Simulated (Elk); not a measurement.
Ge: equation of state with PBEsol

Crystal: Ge.

```
Ge
1.0
    -2.57449    2.57449    1.39741
     2.57449   -2.57449    1.39741
     2.57449    2.57449   -1.39741
Ge
2
Direct
  0.50000 0.50000 0.00000
  0.25000 0.75000 0.50000
```

This isn't the form of Ge at room conditions, which is diamond.

```
Program             : Elk 11.2.3 (patched build)
Task                : equation of state
Functional          : PBEsol
Potentials or basis : APW+lo converged
rgkmax              : 10
k mesh              : 11 × 11 × 11
Occupations         : fermi-dirac, width 0.05 eV
Spin                : no spin polarisation
```

- Equilibrium volume: 18.39 Å³/atom
- Bulk modulus at fixed shape and positions: 78 GPa
- Pressure derivative of the bulk modulus: 4.3

Energy against volume, from the lowest point:
```tsv
volume (Å³/atom)	energy (meV/atom)
17.413	13.70
17.783	4.92
18.154	0.50
18.524	0.00
18.895	3.02
19.265	9.20
19.636	18.23
```

All runs of the series together: 19 min on 2 threads of Arm Neoverse V2, on a shared host.

Caveat: the cell was scaled at fixed shape and fractional positions, which overstates the stiffness of a crystal with free parameters, most of all of layers and chains.
